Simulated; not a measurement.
# SiC (Moissanite 3C) (F-43m): further runs, part 2 of 2

The steps go on from the part before.

## (3) Single point, wPBEh, 9.73 Å³/atom (volume scaled by 0.94)

input.yaml

```yaml
crystal:
  lattice:
    - [0.0, 2.1345181309, 2.1345181309]
    - [2.1345181309, 0.0, 2.1345181309]
    - [2.1345181309, 2.1345181309, 0.0]
  atoms:
    - { symbol: Si, position: [0.0, 0.0, 0.0] }
    - { symbol: C, position: [0.75, 0.75, 0.75] }
hamiltonian:
  xc: wpbeh
  pseudopotentials: { kind: paw }
kpoints:
  mp_grid: { grid: [5, 5, 5] }
scf:
  occupations: { method: fermi_dirac, width: 0.05 }
output:
  forces: true
  stress: true
  eigenvalues: true
```

Potentials or basis: built-in PAW.

The run is started by

```console
> dft run input.yaml --threads 2 --pin off --max-ram 5632MiB --backend cpu --events-out ev --progress --plain --runs-dir out
```

What it wrote:

```text
Warning: output.stress: scf.convergence.dr2_threshold = 1e-7 eV (the SCF's general default) is looser than the 2e-10 eV advised for a printed stress (1e-10 eV for each atom of the cell: 2). What an SCF threshold leaves in a stress goes as its square root, and in the free energy as the threshold itself, and one threshold admits the most on a small cell: of the crystals measured, under no hybrid functional and no lock of the moments, on runs that ended without the residual-converged pass, on stresses that held no estimate of that error, the worst erred by over 100 MPa in a component at 1e-7 eV an atom and by under 5 at 1e-10. Set scf.convergence.dr2_threshold to 2e-10 eV or tighter. The threshold is an SCF's pass mark: one that does not reach it within its budget of iterations ends unconverged, or closes short of it on a stop that the run arms, and scf.convergence.dr2_threshold's page says what that costs each kind of run
Warning: output.stress: scf.exx.energy_threshold = 1e-6 eV is looser than the 2e-8 eV advised for a stress under a hybrid functional (1e-8 eV for each atom of the cell: 2). Every SCF of the exchange loop can meet its threshold on dr2 while the loop round them stops early: no threshold on dr2 bounds what that leaves in the stress. Set scf.exx.energy_threshold to 2e-8 eV or tighter. The threshold is the loop's pass mark: a loop that does not reach it within its budget of cycles ends unconverged, and scf.exx.energy_threshold's page has the law
Warning: RAYON_NUM_THREADS=2 ignored (pool sized by the plan → 2); use --threads N
Engine: dft, x86_64-unknown-linux-gnu
Pseudopotentials: kind: paw
Pseudopotential: Si, paw, valence charge 4, recommended cutoff 420 eV (normal), Si.paw
Pseudopotential: C, paw, valence charge 4, recommended cutoff 420 eV (normal), C.paw
Functional definition: wPBEh
  parameter a = 0.25
  parameter omega = 0.11/bohr
  exchange = wpbe_x - a*pbe_x_sr(omega) + a*exact_x_sr(omega)
  correlation = pbe_c
Crystal: 2 atoms, lattice volume = 19.450 Å³
Basis set: ecut = 420 eV, 339 PW (Γ), exchange–correlation on 48×48×48 points (8 copies of the dense FFT grid, shifted against one another)
Bands: 8, of which v1, the nominal top of the filled ones, is band 4 counted from 1 (3 counted from 0)
Symmetry: 24 space group operations
Space group: F-43m (ITA 216), of the structure as read, at distance tolerance 2.7e-5 Å
k-points: 10 of 125 (time reversal used)
Non-local potential: Si, projectors of the file, l = 0: 2, l = 1: 2, l = 2: 2
Non-local potential: C, projectors of the file, l = 0: 2, l = 1: 2, l = 2: 1
PAW form: soft (Blöchl's): semilocal exchange-correlation on the pseudo side does not see the compensation charge
[... 46 lines left out ...]
  E_local      = -100.418579  (includes V_loc(G=0)·N_el)
  E_nonlocal   = 51.688833
  E_hartree    = 31.866057
  E_xc         = -86.575929
  E_vxc        = -89.281849  (∫ρ·V_xc dr)
  E_exx        = -15.530824  (= α·E_x^exact, valence–valence)
  E_paw        = -618.271417  (= ΣΔE_a)
  E_vpaw       = -9.932204  (= ΣTr[D̂ρ^β])
  E_aug_tail   = 0.000015  (compensation charges beyond the density's cutoff)
  E_ewald      = -290.718475
  E_core_change = -0.061501  (= ΣΔE_core)
  E_smearing   = -0.000000  (= −TS)
  E_closure    = -0.000000  (closes the sum)
  Σ components = -888.404617   (vs F -888.404617, Δ=0.00e0)
--- Forces (eV/Å), atoms counted from 1 ---
  atom   1  Si    -0.00000000     0.00000000     0.00000000
  atom   2  C      0.00000000    -0.00000000    -0.00000000
  max |Σ_I F_I| component: 1.48e-16 eV/Å
--- Stress (GPa, compression-positive) ---
       14.961723      -0.000000      -0.000000
       -0.000000      14.961723       0.000000
       -0.000000       0.000000      14.961723
  P = ⅓ Tr σ = 14.9617 GPa (149.617 kbar)
--- Band table (eV; the first three rows and the last of 10) ---
  k-point 0: bands = ["-7.7884", "9.6739", "9.6739", "9.6739", "18.0485", "18.7586", "18.7586", "18.7586"]
  k-point 1: bands = ["-6.9085", "6.2050", "9.1906", "9.1906", "17.7506", "19.4055", "19.4055", "20.6035"]
  k-point 2: bands = ["-4.5440", "1.2046", "8.5923", "8.5923", "17.0442", "18.6681", "18.6681", "21.7152"]
  k-point 9: bands = ["-2.6854", "2.1623", "4.2016", "5.7864", "15.8633", "19.6937", "20.4872", "24.2774"]
```

Run time: 3.6 s. Hardware: 2 threads of AMD EPYC 7B13 (Zen 3), shared host; peak memory 0.51 GiB.

Results:

| Quantity | Value |
| --- | --- |
| Free energy | -888.4046 eV |
| Pressure | 15.0 GPa |
| Band gap on the k mesh | 2.81 eV, indirect (least direct gap 6.18 eV) |

Caveat: the k mesh is coarse (spacing up to 0.51 Å⁻¹), so the values aren't converged; odd divisions of the mesh miss points on the zone boundary, where band edges often lie, so the gap on the mesh can be too wide; the PAW data sets come from PBE, with cores solved anew for the run's functional, which leaves a small shift of forces and pressure; the thresholds are loose for stress.

## (4) Single point, wPBEh, 9.93 Å³/atom (volume scaled by 0.96)

Edit input.yaml of step 3 so:

```diff
@@ -2,5 +2,5 @@
   lattice:
-    - [0.0, 2.1345181309, 2.1345181309]
-    - [2.1345181309, 0.0, 2.1345181309]
-    - [2.1345181309, 2.1345181309, 0.0]
+    - [0.0, 2.149550444, 2.149550444]
+    - [2.149550444, 0.0, 2.149550444]
+    - [2.149550444, 2.149550444, 0.0]
   atoms:
```

The run is started by

```console
> dft run input.yaml --threads 2 --pin off --max-ram 5632MiB --backend cpu --events-out ev --progress --plain --runs-dir out
```

It took 3.6 s on 2 threads of AMD EPYC 7B13 (Zen 3), shared host; peak memory 0.52 GiB.

The run converged. Its results:

```yaml
Free_energy: -888.4356 eV
Pressure: 9.2 GPa
Band_gap_on_the_k_mesh: 2.82 eV, indirect (least direct gap 6.14 eV)
```

Caveat: the k mesh is coarse (spacing up to 0.51 Å⁻¹), so the values aren't converged; odd divisions of the mesh miss points on the zone boundary, where band edges often lie, so the gap on the mesh can be too wide; the PAW data sets come from PBE, with cores solved anew for the run's functional, which leaves a small shift of forces and pressure; the thresholds are loose for stress.

## (5) Single point, wPBEh, 10.14 Å³/atom (volume scaled by 0.98)

Edit input.yaml of step 4 so:

```diff
@@ -2,5 +2,5 @@
   lattice:
-    - [0.0, 2.149550444, 2.149550444]
-    - [2.149550444, 0.0, 2.149550444]
-    - [2.149550444, 2.149550444, 0.0]
+    - [0.0, 2.1643753983, 2.1643753983]
+    - [2.1643753983, 0.0, 2.1643753983]
+    - [2.1643753983, 2.1643753983, 0.0]
   atoms:
```

The run is started by

```console
> dft run input.yaml --threads 2 --pin off --max-ram 5632MiB --backend cpu --events-out ev --progress --plain --runs-dir out
```

Wall time 3.6 s (2 threads of AMD EPYC 7B13 (Zen 3), shared host); peak memory 0.49 GiB.

It converged, with:

- Free energy: -888.4526 eV
- Pressure: 3.9 GPa
- Band gap on the k mesh: 2.82 eV, indirect (least direct gap 6.10 eV)

Caveat: the k mesh is coarse (spacing up to 0.50 Å⁻¹), so the values aren't converged; odd divisions of the mesh miss points on the zone boundary, where band edges often lie, so the gap on the mesh can be too wide; the PAW data sets come from PBE, with cores solved anew for the run's functional, which leaves a small shift of forces and pressure; the thresholds are loose for stress.

## (6) Single point, wPBEh, 10.35 Å³/atom

Edit input.yaml of step 5 so:

```diff
@@ -2,5 +2,5 @@
   lattice:
-    - [0.0, 2.1643753983, 2.1643753983]
-    - [2.1643753983, 0.0, 2.1643753983]
-    - [2.1643753983, 2.1643753983, 0.0]
+    - [0.0, 2.179, 2.179]
+    - [2.179, 0.0, 2.179]
+    - [2.179, 2.179, 0.0]
   atoms:
@@ -19 +19,5 @@
   eigenvalues: true
+  write_density: true
+  write_potential: true
+  elf: true
+  volumetric_format: npy
```

Potentials or basis: built-in PAW.

The run is started by

```console
> dft run input.yaml --threads 2 --pin off --max-ram 5632MiB --backend cpu --events-out ev --progress --plain --runs-dir out
```

Wall time 4 s (2 threads of AMD EPYC 7B13 (Zen 3), shared host); peak memory 0.53 GiB.

It converged, with:

```yaml
Free_energy: -888.4564 eV
Pressure: -0.8 GPa
Band_gap_on_the_k_mesh: 2.82 eV, indirect (least direct gap 6.07 eV)
```

Caveat: the k mesh is coarse (spacing up to 0.50 Å⁻¹), so the values aren't converged; odd divisions of the mesh miss points on the zone boundary, where band edges often lie, so the gap on the mesh can be too wide; the PAW data sets come from PBE, with cores solved anew for the run's functional, which leaves a small shift of forces and pressure; the thresholds are loose for stress.

## (7) Single point, wPBEh, 10.55 Å³/atom (volume scaled by 1.02)

Edit input.yaml of step 6 so:

```diff
@@ -2,5 +2,5 @@
   lattice:
-    - [0.0, 2.179, 2.179]
-    - [2.179, 0.0, 2.179]
-    - [2.179, 2.179, 0.0]
+    - [0.0, 2.1934308841, 2.1934308841]
+    - [2.1934308841, 0.0, 2.1934308841]
+    - [2.1934308841, 2.1934308841, 0.0]
   atoms:
```

The run is started by

```console
> dft run input.yaml --threads 2 --pin off --max-ram 5632MiB --backend cpu --events-out ev --progress --plain --runs-dir out
```

Run time: 3.7 s. Hardware: 2 threads of AMD EPYC 7B13 (Zen 3), shared host; peak memory 0.54 GiB.

It converged, with:

```yaml
Free_energy: -888.4485 eV
Pressure: -5.2 GPa
Band_gap_on_the_k_mesh: 2.81 eV, indirect (least direct gap 6.03 eV)
```

Caveat: the k mesh is coarse (spacing up to 0.50 Å⁻¹), so the values aren't converged; odd divisions of the mesh miss points on the zone boundary, where band edges often lie, so the gap on the mesh can be too wide; the PAW data sets come from PBE, with cores solved anew for the run's functional, which leaves a small shift of forces and pressure; the thresholds are loose for stress.

## (8) Single point, wPBEh, 10.76 Å³/atom (volume scaled by 1.04)

input.yaml

```yaml
crystal:
  lattice:
    - [0.0, 2.2076743409, 2.2076743409]
    - [2.2076743409, 0.0, 2.2076743409]
    - [2.2076743409, 2.2076743409, 0.0]
  atoms:
    - { symbol: Si, position: [0.0, 0.0, 0.0] }
    - { symbol: C, position: [0.75, 0.75, 0.75] }
hamiltonian:
  xc: wpbeh
  pseudopotentials: { kind: paw }
kpoints:
  mp_grid: { grid: [5, 5, 5] }
scf:
  occupations: { method: fermi_dirac, width: 0.05 }
output:
  forces: true
  stress: true
  eigenvalues: true
```

The run is started by

```console
> dft run input.yaml --threads 2 --pin off --max-ram 5632MiB --backend cpu --events-out ev --progress --plain --runs-dir out
```

Wall time 4.1 s (2 threads of AMD EPYC 7B13 (Zen 3), shared host); peak memory 0.51 GiB.

The run converged. Its results:

* Free energy: -888.4298 eV
* Pressure: -9.1 GPa
* Band gap on the k mesh: 2.81 eV, indirect (least direct gap 5.99 eV)

Caveat: the k mesh is coarse (spacing up to 0.49 Å⁻¹), so the values aren't converged; odd divisions of the mesh miss points on the zone boundary, where band edges often lie, so the gap on the mesh can be too wide; the PAW data sets come from PBE, with cores solved anew for the run's functional, which leaves a small shift of forces and pressure; the thresholds are loose for stress.

## (9) Single point, wPBEh, 10.97 Å³/atom (volume scaled by 1.06)

Edit input.yaml of step 8 so:

```diff
@@ -2,5 +2,5 @@
   lattice:
-    - [0.0, 2.2076743409, 2.2076743409]
-    - [2.2076743409, 0.0, 2.2076743409]
-    - [2.2076743409, 2.2076743409, 0.0]
+    - [0.0, 2.2217363401, 2.2217363401]
+    - [2.2217363401, 0.0, 2.2217363401]
+    - [2.2217363401, 2.2217363401, 0.0]
   atoms:
```

Potentials or basis: built-in PAW.

The run is started by

```console
> dft run input.yaml --threads 2 --pin off --max-ram 5632MiB --backend cpu --events-out ev --progress --plain --runs-dir out
```

It took 4.4 s on 2 threads of AMD EPYC 7B13 (Zen 3), shared host; peak memory 0.54 GiB.

The run converged. Its results:

```yaml
Free_energy: -888.4018 eV
Pressure: -12.7 GPa
Band_gap_on_the_k_mesh: 2.81 eV, indirect (least direct gap 5.95 eV)
```

Caveat: the k mesh is coarse (spacing up to 0.49 Å⁻¹), so the values aren't converged; odd divisions of the mesh miss points on the zone boundary, where band edges often lie, so the gap on the mesh can be too wide; the PAW data sets come from PBE, with cores solved anew for the run's functional, which leaves a small shift of forces and pressure; the thresholds are loose for stress.

## (10) Equation of state, wPBEh

This step only gathers the single runs of the series.

What came out:

```
Equilibrium volume                      : 10.31 Å³/atom
Bulk modulus                            : 231 GPa
Pressure derivative of the bulk modulus : 3.9 (rough: it moves with the points fitted)
```

Energy against volume, from the lowest point:
| volume (Å³/atom) | energy (meV/atom) |
| --- | --- |
| 9.725 | 25.88 |
| 9.932 | 10.37 |
| 10.139 | 1.89 |
| 10.346 | 0.00 |
| 10.553 | 3.94 |
| 10.760 | 13.28 |
| 10.967 | 27.31 |

Caveat: the k mesh is coarse (spacing up to 0.50 Å⁻¹), so the values aren't converged.

## (11) How close it comes

Step 2. A measured gap of SiC is 2.4 eV (indirect; quoted in “Insight into the structural, elastic and electronic properties of a new orthorhombic 6O-SiC polytype”, 2020, pmc:7200658); the calculated 2.32 eV misses it by -0.08 eV. The value is that of wPBEh, without temperature or zero-point motion.
